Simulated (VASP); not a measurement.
# GeSe (Fm-3m) in VASP: single point with PBEsol

Aim: the single point of GeSe with PBEsol.

Program: VASP 6.6.1. These are calculated values, not measurements. Logs are shortened: lines on timing, memory, paths and dates and some standing lists are left out, and cuts for length are marked.

### 1 Starting point

It takes space group Fm-3m (No. 225, cubic). The conventional cell has a = 5.617 Å, b = 5.617 Å, c = 5.617 Å, α = 90.00°, β = 90.00°, γ = 90.00°. Around Ge (site symmetry m-3m) lie 6 Se at 2.81 Å. Around Se (site symmetry m-3m) lie 6 Ge at 2.81 Å.

Measurements of this composition are mostly on another form, of space group No. 62.

### 2 Single point, PBEsol

Input file INCAR:

```
SYSTEM = GeSe
ALGO = Normal ; EDIFF = 1E-7
ENCUT = 520 ; GGA = PS
ISIF = 2 ; ISMEAR = 0
LASPH = .True. ; LCHARG = .True.
LELF = .True. ; LREAL = .False.
LVHAR = .True. ; LWAVE = .False.
NBANDS = 17 ; NELM = 60
PREC = Accurate ; SIGMA = 0.03
```

Input file KPOINTS:

```
k-points
0
Gamma
  10 10 10
  0 0 0
```

Input file POSCAR:

```
GeSe
1.0
    0.0000000000      2.8084536552      2.8084536552
    2.8084536552      0.0000000000      2.8084536552
    2.8084536552      2.8084536552      0.0000000000
Ge Se
1 1
Direct
    0.0000000000      0.0000000000      0.0000000000
    0.5000000000      0.5000000000      0.5000000000
```

Potentials or basis: VASP PAW PBE potentials, release 64 (Ge_d, Se).

Run with:

```sh
> cat potpaw_PBE.64/Ge_d/POTCAR potpaw_PBE.64/Se/POTCAR > POTCAR
> mpirun -np 1 vasp_std > vasp.out
```

OUTCAR:

```text
SYSTEM = GeSe
   EDIFF = 1E-7
   ENCUT = 520
   GGA = PS
   ISIF = 2
   ISMEAR = 0
   LASPH = .True.
   LREAL = .False.
   NELM = 60
   PREC = Accurate

 ion  position               nearest neighbor table
   1  0.000  0.000  0.000-   2 2.81   2 2.81   2 2.81   2 2.81   2 2.81   2 2.81
   2  0.500  0.500  0.500-   1 2.81   1 2.81   1 2.81   1 2.81   1 2.81   1 2.81

  LATTYP: Found a face centered cubic cell.
 ALAT       =     5.6169073104

  Lattice vectors:

 A1 = (   0.0000000000,   2.8084536552,   2.8084536552)
 A2 = (   2.8084536552,   0.0000000000,   2.8084536552)
 A3 = (   2.8084536552,   2.8084536552,   0.0000000000)

Analysis of symmetry for initial positions (statically):
=====================================================================
 Subroutine PRICEL returns:
 Original cell was already a primitive cell.

 Routine SETGRP: Setting up the symmetry group for a
 face centered cubic supercell.

 Subroutine GETGRP returns: Found 48 space group operations
 (whereof 48 operations were pure point group operations)
 out of a pool of 48 trial point group operations.

The static configuration has the point symmetry O_h .

Analysis of symmetry for dynamics (positions and initial velocities):
=====================================================================
 Subroutine PRICEL returns:
 Original cell was already a primitive cell.

 Routine SETGRP: Setting up the symmetry group for a
 face centered cubic supercell.

 Subroutine GETGRP returns: Found 48 space group operations
 (whereof 48 operations were pure point group operations)
 out of a pool of 48 trial point group operations.

The dynamic configuration has the point symmetry O_h .

 Subroutine INISYM returns: Found 48 space group operations
 (whereof 48 operations are pure point group operations),
 and found     1 'primitive' translations

----------------------------------------------------------------------------------------

                                     Primitive cell

  volume of cell :      44.3029

  direct lattice vectors                    reciprocal lattice vectors
     0.000000000  2.808453655  2.808453655    -0.178033915  0.178033915  0.178033915
     2.808453655  0.000000000  2.808453655     0.178033915 -0.178033915  0.178033915
     2.808453655  2.808453655  0.000000000     0.178033915  0.178033915 -0.178033915

  length of vectors
     3.971753248  3.971753248  3.971753248     0.308363787  0.308363787  0.308363787

  position of ions in fractional coordinates (direct lattice)
     0.000000000  0.000000000  0.000000000
     0.500000000  0.500000000  0.500000000

  ion indices of the primitive-cell ions
   primitive index   ion index
                 1           1
                 2           2

----------------------------------------------------------------------------------------

 KPOINTS: k-points

Automatic generation of k-mesh.
 Grid dimensions read from file:
 generate k-points for:   10   10   10

 Generating k-lattice:

  Cartesian coordinates                     Fractional coordinates (reciprocal lattice)
    -0.017803392  0.017803392  0.017803392     0.100000000  0.000000000  0.000000000
     0.017803392 -0.017803392  0.017803392     0.000000000  0.100000000  0.000000000
     0.017803392  0.017803392 -0.017803392     0.000000000  0.000000000  0.100000000

  Length of vectors
     0.030836379  0.030836379  0.030836379

  Shift w.r.t. Gamma in fractional coordinates (k-lattice)
     0.000000000  0.000000000  0.000000000

 Subroutine IBZKPT returns following result:
 ===========================================

 Found     47 irreducible k-points:

 Following reciprocal coordinates:
            Coordinates               Weight
  0.000000  0.000000  0.000000      1.000000
  0.100000  0.000000  0.000000      8.000000
  0.200000  0.000000  0.000000      8.000000
  0.300000  0.000000  0.000000      8.000000
  0.400000  0.000000  0.000000      8.000000
  0.500000  0.000000  0.000000      4.000000
[... 16 lines left out ...]
  0.300000  0.300000  0.000000      6.000000
  0.400000  0.300000  0.000000     24.000000
 [... further k-points ...]
   k-points           NKPTS =     47   k-points in BZ     NKDIM =     47   number of bands    NBANDS=     17
   number of dos      NEDOS =    301   number of ions     NIONS =      2
   total plane-waves  NPLWV =  27000
   dimension x,y,z NGX =    30 NGY =   30 NGZ =   30
   dimension x,y,z NGXF=    60 NGYF=   60 NGZF=   60
   ions per type =               1   1
   NGX,Y,Z   is equivalent  to a cutoff of  12.56, 12.56, 12.56 a.u.
   NGXF,Y,Z  is equivalent  to a cutoff of  25.11, 25.11, 25.11 a.u.
 SYSTEM =  GeSe
   PREC   = accura    normal or accurate (medium, high low for compatibility)
   ISTART =      0    job   : 0-new  1-cont  2-samecut
   ICHARG =      2    charge: 1-file 2-atom 10-const
   ISPIN  =      1    spin polarized calculation?
   LNONCOLLINEAR =      F non collinear calculations
   LSORBIT =      F    spin-orbit coupling
   LASPH  =      T    aspherical Exc in radial PAW
   ENCUT  =  520.0 eV  38.22 Ry    6.18 a.u.   7.38  7.38  7.38*2*pi/ulx,y,z
   NELM   =     60;   NELMIN=  2; NELMDL= -5     # of ELM steps
   EDIFF  = 0.1E-06   stopping-criterion for ELM
   LREAL  =      F    real-space projection
   EDIFFG = 0.1E-05   stopping-criterion for IOM
   NSW    =      0    number of steps for IOM
   IBRION =     -1    ionic relax: 0-MD 1-quasi-New 2-CG
   NFREE  =      0    steps in history (QN), initial steepest desc. (CG)
   ISIF   =      2    stress and relaxation
   ISYM   =      2    0-nonsym 1-usesym 2-fastsym
   POTIM  = 0.5000    time-step for ionic-motion
   TEBEG  =    0.0;   TEEND  =   0.0 temperature during run
   PSTRESS=    0.0 pullay stress
   NELECT =      20.0000    total number of electrons
   NUPDOWN=      -1.0000    fix difference up-down
   EMIN   =  10.00;   EMAX   =-10.00  energy-range for DOS
   EFERMI =   0.00;   METHOD = LEGACY
   ISMEAR =     0;   SIGMA  =   0.03  broadening in eV -4-tet -1-fermi 0-gaus
   EFERMI_NEDOS =   21; number of points for ismear=-14 and -15
   IALGO  =     38    algorithm
   IMIX   =      4    mixing-type and parameters
     AMIX     =   0.40;   BMIX     =  1.00
     AMIX_MAG =   1.60;   BMIX_MAG =  1.00
  volume/ion in A,a.u.               =      22.15       149.49
  Fermi-wavevector in a.u.,A,eV,Ry     =   1.255859  2.373230 21.458864  1.577182
  Thomas-Fermi vector in A             =   2.389595
   LORBIT       =      0    0 simple, 1 ext, 2 COOP (PROOUT), +10 PAW based schemes
   GGA     = PS    functional components
   LHFCALC =     F    Hartree Fock is set to
   AEXX    =    0.0000 exact exchange contribution
   IVDW    =     0    specifies the selected vdW correction
   LEPSILON=     F    determine dielectric tensor
   LRPA    =     F    only Hartree local field effects (RPA)
 non-spin polarized calculation
 Gauss-broadening in eV      SIGMA  =   0.03
  energy-cutoff  :      520.00
  volume of cell :       44.30
 maximum number of plane-waves:      1243
 NGX is ok and might be reduce to    30
   NGX = 15   NGY = 15   NGZ = 15

 number of electron      20.0000016 magnetization

 Free energy of the ion-electron system (eV)
  ---------------------------------------------------
  ext. energy  EPLUGINS =         0.00000000
  ---------------------------------------------------
  free energy    TOTEN  =        -9.25966239 eV

  energy without entropy =       -9.25966238  energy(sigma->0) =       -9.25966238

 E-fermi :   5.1738     XC(G=0): -10.3156

 val. band max:        5.0728159911   @ k =   0.5000   0.0000   0.0000
 cond. band min:       5.2748217687   @ k =   0.5000   0.0000   0.0000
 fundamental gap:      0.2020057776
 Fermi energy:         5.1738222122

 k-point     1 :       0.0000    0.0000    0.0000
  band No.  band energies     occupation
      1     -19.9405      2.00000
      2     -19.9405      2.00000
      3     -19.9373      2.00000
      4     -19.9373      2.00000
      5     -19.9373      2.00000
      6      -9.8132      2.00000
[... 9 lines left out ...]
     16      11.0391      0.00000
     17      13.4745      0.00000

 k-point     2 :       0.1000    0.0000    0.0000
  band No.  band energies     occupation
      1     -19.9407      2.00000
      2     -19.9407      2.00000
      3     -19.9372      2.00000
      4     -19.9369      2.00000
      5     -19.9369      2.00000
      6      -9.7136      2.00000
[... 9 lines left out ...]
     16      11.3116      0.00000
     17      14.2705      0.00000

 k-point     3 :       0.2000    0.0000    0.0000
  band No.  band energies     occupation
      1     -19.9414      2.00000
      2     -19.9414      2.00000
      3     -19.9370      2.00000
      4     -19.9358      2.00000
      5     -19.9358      2.00000
      6      -9.4264      2.00000
[... 9 lines left out ...]
     16      12.0707      0.00000
     17      16.0558      0.00000

 k-point     4 :       0.3000    0.0000    0.0000
  band No.  band energies     occupation
      1     -19.9423      2.00000
      2     -19.9423      2.00000
      3     -19.9366      2.00000
      4     -19.9343      2.00000
      5     -19.9343      2.00000
      6      -8.9968      2.00000
[... 9 lines left out ...]
     16      13.2652      0.00000
     17      17.7488      0.00000
[... 343 lines left out ...]
      1     -19.9424      2.00000
      2     -19.9424      2.00000
      3     -19.9363      2.00000
      4     -19.9347      2.00000
      5     -19.9337      2.00000
      6      -8.8610      2.00000
[... 9 lines left out ...]
     16      15.0747      0.00000
     17      15.7098      0.00000

 k-point    23 :       0.3000    0.3000    0.0000
  band No.  band energies     occupation
      1     -19.9468      2.00000
      2     -19.9391      2.00000
      3     -19.9385      2.00000
      4     -19.9327      2.00000
      5     -19.9327      2.00000
      6      -8.7620      2.00000
[... 9 lines left out ...]
     16      15.8489      0.00000
     17      15.9556      0.00000

 k-point    24 :       0.4000    0.3000    0.0000
  band No.  band energies     occupation
      1     -19.9481      2.00000
      2     -19.9390      2.00000
      3     -19.9385      2.00000
      4     -19.9319      2.00000
      5     -19.9316      2.00000
      6      -8.4419      2.00000
[... 9 lines left out ...]
     16      16.5763      0.00000
     17      17.3483      0.00000

 [... further k-points ...]

------------------------ aborting loop because EDIFF is reached ----------------------------------------

  FORCE on cell =-STRESS in cart. coord.  units (eV):
  Direction    XX          YY          ZZ          XY          YZ          ZX
  --------------------------------------------------------------------------------------
  -------------------------------------------------------------------------------------
  Total       -0.5118182     -0.5118182     -0.5118182      0.0000000     -0.0000000      0.0000000
  in kB      -18.5094945    -18.5094945    -18.5094945      0.0000000     -0.0000000      0.0000000
  external PRESSURE =     -18.5094945 kB  Pullay stress =       0.0000000 kB

 VOLUME and BASIS-vectors are now :
 -----------------------------------------------------------------------------
  energy-cutoff  :      520.00
  volume of cell :       44.30
      direct lattice vectors                 reciprocal lattice vectors
     0.000000000  2.808453655  2.808453655    -0.178033915  0.178033915  0.178033915
     2.808453655  0.000000000  2.808453655     0.178033915 -0.178033915  0.178033915
     2.808453655  2.808453655  0.000000000     0.178033915  0.178033915 -0.178033915

 POSITION                                       TOTAL-FORCE (eV/Angst)
 -----------------------------------------------------------------------------------
      0.00000      0.00000      0.00000         0.000000     -0.000000      0.000000
      2.80845      2.80845      2.80845         0.000000      0.000000     -0.000000
 -----------------------------------------------------------------------------------
    total drift:                               -0.000000      0.000000      0.000000

  FREE ENERGIE OF THE ION-ELECTRON SYSTEM (eV)
  ---------------------------------------------------
  free  energy   TOTEN  =        -9.2596623858 eV

  energy  without entropy=       -9.2596623841  energy(sigma->0) =       -9.25966238
```

Run time: 33 s. Hardware: 1 thread of Intel Xeon Platinum 8375C at 2.90GHz (Ice Lake), shared host; peak memory 0.19 GiB.

Results:

| Item | Value |
| --- | --- |
| Free energy | -9.2597 eV |
| Pressure | -1.9 GPa |
| Band gap on the k mesh | 0.20 eV, direct |

Caveat: the PAW data sets were made with another functional, which shifts forces and pressure a little. A k mesh can miss the band edges.
